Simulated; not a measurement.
Crystal: Ba2N.

```xyz
3
Lattice="2.0145 1.1631 7.4750 -2.0145 1.1631 7.4750 0.0000 -2.3261 7.4750" Properties=species:S:1:pos:R:3 pbc="T T T"
Ba    0.0000    0.0000   16.4494
Ba    0.0000    0.0000    5.9756
N     0.0000    0.0000    0.0000
```

```yaml
Program: an electronic-structure code
Task: single point
Functional: PBE
Potentials_or_basis: all-electron LAPW, scalar-relativistic
Cutoff: 187 eV (chosen from the basis error)
Basis_error_allowed: 0.001 eV/atom
k_mesh: 8 × 8 × 8
Occupations: fermi-dirac, width 0.05 eV
Spin: no spin polarisation
```

On this cell: pressure 0.0 GPa; largest force 0.121 eV/Å; band gap on the k mesh none (metal or under the smearing width).

The same run follows on a disturbed copy (atoms moved at random, drawn with an rms of 0.05 Å):

```
CELL_PARAMETERS angstrom
2.01450 1.16307 7.47500
-2.01450 1.16307 7.47500
0.00000 -2.32614 7.47500
ATOMIC_POSITIONS crystal
Ba 0.72997 0.74642 0.72360
Ba 0.26353 0.26839 0.26992
N 0.98505 0.99847 0.01901
```

**Question.** What does the disturbed cell give?

**Answer.** The energy (extrapolated to zero smearing) moves by +1.3 meV/atom; pressure 0.2 GPa; largest force 0.129 eV/Å; band gap on the k mesh none (metal or under the smearing width).

Forces on the atoms (eV/Å):
```
Ba   0.015 -0.100  0.028
Ba  -0.025 -0.005  0.046
N    0.009  0.105 -0.074
```

Stress tensor (GPa, compression positive):
```
 0.11 -0.03  0.09
-0.03  0.01 -0.21
 0.09 -0.21  0.46
```

Run times: of two timed runs behind this (PBE single point; inputs of 3 atoms), the shorter needed 20 s of wall time and the longer 2.4 min, on 2 threads of Intel Xeon at 2.7 GHz. Launch command: `dft run input.yaml --threads 2 --pin off --max-ram 6144MiB --backend cpu --events-out ev --progress --plain --runs-dir out`. The hosts were shared, and the program was a development build.
